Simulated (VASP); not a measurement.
Mg3ZnO4: single point with PBEsol

The system is Mg3ZnO4.

```
Mg Zn O
1.0
     4.28008    0.00000    0.00000
     0.00000    4.28008    0.00000
     0.00000    0.00000    4.28008
Mg Zn O
3 1 4
Direct
  0.00000 0.50000 0.50000
  0.50000 0.00000 0.50000
  0.50000 0.50000 0.00000
  0.00000 0.00000 0.00000
  0.50000 0.00000 0.00000
  0.50000 0.50000 0.50000
  0.00000 0.00000 0.50000
  0.00000 0.50000 0.00000
```

The cell comes from a database or a generator and needn't be the stable form of this composition.

```yaml
Program: VASP 6.6.1
Task: single point
Functional: PBEsol
Potentials_or_basis: VASP PAW PBE potentials, release 64 (Mg, Zn, O)
Cutoff: 520 eV
k_mesh: 6 × 6 × 6
Occupations: gaussian, width 0.05 eV
Spin: no spin polarisation
```

```
Pressure               : -5.7 GPa
Band gap on the k mesh : 2.00 eV, indirect (least direct gap 3.04 eV)
```

Levels at points of the mesh, in eV from the valence-band top:
| k point | band 18 | band 19 | band 20 | band 21 | band 22 | band 23 | band 24 | band 25 |
| --- | --- | --- | --- | --- | --- | --- | --- | --- |
| (0.00, 0.00, 0.00) | -2.31 | -1.04 | -1.04 | -1.04 | 2.00 | 5.73 | 8.47 | 8.47 |
| (0.50, 0.00, 0.00) | -1.86 | -1.86 | -1.54 | -1.54 | 5.29 | 6.48 | 8.96 | 9.93 |
| (0.50, 0.50, 0.00) | -1.63 | -1.60 | -1.60 | 0.00 | 7.04 | 7.51 | 7.51 | 8.03 |
| (0.50, 0.50, 0.50) | -1.40 | -1.40 | 0.00 | 0.00 | 6.00 | 6.00 | 6.00 | 6.54 |

It took 33 s on 1 thread of Intel(R) Xeon(R) Platinum 8488C (Sapphire Rapids) (shared host), peak memory 0.19 GiB.

Caveat: the PAW data sets were made with another functional, which shifts forces and pressure a little. A k mesh can miss the band edges.
